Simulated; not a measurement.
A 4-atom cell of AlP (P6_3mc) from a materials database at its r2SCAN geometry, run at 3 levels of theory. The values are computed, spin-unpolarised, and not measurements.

The HSE06 input:
```yaml
crystal:
  lattice:
    - [3.8666282897, 0.0, 0.0]
    - [-1.9333141449, 3.3485983259, 0.0]
    - [0.0, 0.0, 6.351850228]
  atoms:
    - { symbol: Al, position: [0.3333333333, 0.6666666667, 0.0001592628] }
    - { symbol: Al, position: [0.6666666667, 0.3333333333, 0.5001592628] }
    - { symbol: P, position: [0.3333333333, 0.6666666667, 0.3748407372] }
    - { symbol: P, position: [0.6666666667, 0.3333333333, 0.8748407372] }
kpoints:
  mp_grid: { grid: [6, 6, 4] }
  band_path:
    path:
      - [0.0, 0.0, 0.0]
      - [0.5, 0.0, 0.0]
      - [0.3333333333, 0.3333333333, 0.0]
      - [0.0, 0.0, 0.5]
      - [0.5, 0.0, 0.5]
      - [0.3333333333, 0.3333333333, 0.5]
      - [0.0, 0.5, 0.0]
    npoints: 1
hamiltonian:
  xc: hse06
scf:
  occupations: { method: fixed }
  n_extra_bands: 5
output:
  forces: true
  stress: true
  eigenvalues: true
```

Main results, then, where recorded, the levels near the gap in eV from the Fermi energy (columns number the bands from 0), one row a point of the path (Γ, M, K, A, L, H, M):
```
Crystal: 4 atoms, lattice volume = 82.242 Å³
Symmetry: 12 space group operations
Space group: P63mc (ITA 186)
```
```
Basis set: ecut = 420 eV, 1641 PW (Γ)
Bands: 13, of which v1, the nominal top of the filled ones, is band 8 counted from 1 (7 counted from 0)
k-points: 21 of 144 (time reversal used)
Exchange kernel: α = 0.2500, screened, ω = 0.2079 Å⁻¹, Wigner–Seitz truncation, v(0) = 1046.6630 eV·Å³, q-mesh 6×6×4
hybrid outer 1: dexx = +5.254e-3 eV, tail = 2.86e-6 eV
hybrid outer 2: dexx = +9.719e-8 eV, tail = 2.53e-9 eV, Δε = 8.75e-4 eV, ΔF = 1.57e-4 eV/Å
Free energy (F): -2590.870026 eV
Fermi energy:    4.593521 eV
--- Forces (eV/Å), atoms counted from 1 ---
  atom   1  Al      0.00000      0.00000    -0.00911
  atom   2  Al      0.00000      0.00000    -0.00911
  atom   3  P       0.00000      0.00000      0.00911
  atom   4  P       0.00000      0.00000      0.00911
--- Stress (GPa, compression-positive) ---
       -0.077454       0.000000       0.000000
        0.000000      -0.077454       0.000000
        0.000000       0.000000      -0.237892
  P = ⅓ Tr σ = -0.1309 GPa (-1.309 kbar)
```
```tsv
band_5	band_6	band_7	band_8	band_9	band_10
-0.134	0.000	0.000	3.225	4.159	5.143
-2.395	-2.175	-0.942	2.668	4.165	4.853
-2.824	-2.824	-2.660	2.939	7.093	7.181
-0.562	-0.562	-0.562	4.097	4.097	5.687
-1.803	-1.786	-1.786	3.058	3.058	4.090
-3.743	-1.359	-1.359	3.917	3.917	5.568
-2.395	-2.175	-0.942	2.668	4.165	4.853
```

The HSE06 gap is indirect, 2.67 eV (Γ to M), below the direct gap of 3.23 eV at Γ.

Q: Another run on the same cell gave
```
Basis set: ecut = 420 eV, 1641 PW (Γ)
Bands: 13, of which v1, the nominal top of the filled ones, is band 8 counted from 1 (7 counted from 0)
k-points: 21 of 144 (time reversal used)
hybrid outer 1: dexx = +1.150e-3 eV, tail = 1.10e-6 eV
hybrid outer 2: dexx = +4.982e-9 eV, tail = 3.09e-9 eV, Δε = 5.87e-4 eV, ΔF = 5.10e-6 eV/Å
Free energy (F): -2590.169945 eV
Fermi energy:    4.659462 eV
--- Forces (eV/Å), atoms counted from 1 ---
  atom   1  Al      0.00000      0.00000    -0.00629
  atom   2  Al      0.00000      0.00000    -0.00629
  atom   3  P       0.00000      0.00000      0.00628
  atom   4  P       0.00000      0.00000      0.00628
--- Stress (GPa, compression-positive) ---
        0.596838       0.000000       0.000000
        0.000000       0.596838       0.000000
        0.000000       0.000000       0.444527
  P = ⅓ Tr σ = 0.5461 GPa (5.461 kbar)
```
```tsv
band_5	band_6	band_7	band_8	band_9	band_10
-0.124	0.000	0.000	3.131	4.006	5.024
-2.295	-2.121	-0.900	2.627	4.099	4.749
-2.730	-2.730	-2.565	2.907	6.979	6.982
-0.537	-0.537	-0.537	3.980	3.980	5.553
-1.735	-1.714	-1.714	3.001	3.001	4.011
-3.619	-1.301	-1.301	3.827	3.827	5.478
-2.295	-2.121	-0.900	2.627	4.099	4.749
```
Which level of theory gave it?

A: It is DDH-PBE0, judged by the exchange loop and the size of the gap (a near hybrid could fit too), on 6×6×4; the blocks that differ from the first input, but for the band path:
```yaml
crystal:
  # lattice and atoms as above
  host: atoms
hamiltonian:
  xc:
    exchange: pbe
    correlation: pbe
    exx: { coeff: inverse_dielectric }
```
With DDH-PBE0 the valence top lies at Γ and the conduction bottom at M, 2.63 eV higher; the smallest vertical gap, at Γ, is 3.13 eV. At this geometry DDH-PBE0 finds +0.5 GPa, compression counted positive: its own equilibrium volume is larger. The stress of a hybrid is loosely converged here.

Q: Another run on the same cell gave
```
Basis set: ecut = 420 eV, 1641 PW (Γ)
Bands: 13, of which v1, the nominal top of the filled ones, is band 8 counted from 1 (7 counted from 0)
k-points: 21 of 144 (time reversal used)
hybrid outer 1: dexx = +9.173e-3 eV, tail = 6.65e-6 eV
hybrid outer 2: dexx = +6.036e-7 eV, tail = 4.05e-9 eV, Δε = 1.24e-3 eV, ΔF = 6.28e-5 eV/Å
Free energy (F): -2591.564868 eV
Fermi energy:    4.238717 eV
--- Forces (eV/Å), atoms counted from 1 ---
  atom   1  Al      0.00000      0.00000    -0.00818
  atom   2  Al      0.00000      0.00000    -0.00818
  atom   3  P       0.00000      0.00000      0.00818
  atom   4  P       0.00000      0.00000      0.00818
--- Stress (GPa, compression-positive) ---
       -0.203778       0.000000       0.000000
        0.000000      -0.203778       0.000000
        0.000000       0.000000      -0.351196
  P = ⅓ Tr σ = -0.2529 GPa (-2.529 kbar)
```
```tsv
band_5	band_6	band_7	band_8	band_9	band_10
-0.130	0.000	0.000	3.910	4.834	5.857
-2.422	-2.212	-0.952	3.353	4.868	5.559
-2.870	-2.870	-2.704	3.618	7.819	7.921
-0.568	-0.568	-0.568	4.789	4.789	6.403
-1.821	-1.807	-1.807	3.739	3.739	4.791
-3.809	-1.370	-1.370	4.613	4.613	6.283
-2.422	-2.212	-0.952	3.353	4.868	5.559
```
Which level of theory gave it?

A: It is PBE0, judged by the exchange loop and the size of the gap (a near hybrid could fit too), on 6×6×4; the blocks that differ from the first input, but for the band path:
```yaml
hamiltonian:
  xc: pbe0
```
The PBE0 gap is indirect, 3.35 eV (Γ to M), below the direct gap of 3.91 eV at Γ. The mean stress, -0.3 GPa, is small, and the program warns that its thresholds are loose for a hybrid's stress.

Totals of different functionals can't be compared.

The meshes of the hybrids are coarse, so their gaps aren't converged to the digits shown.

Timing: 7 timed runs behind this (inputs of 4 atoms) took 2.7 to 57 s of wall time each (median 16 s), on 2 threads of AMD EPYC 9R45 (Zen 5). Among them: PBE band structure, 2.7 s; PBE relaxation, 5.3 s; r2SCAN relaxation, 9.7 s; HSE06 single point, 49 s; PBE0 single point, 49 s. Launch command: `dft run input.yaml --threads 2 --pin off --max-ram 2211MiB --backend cpu --events-out ev --progress --plain --runs-dir out`. The times give a sense of scale, and aren't a controlled comparison. The machines were shared with other jobs. The program was a development build.
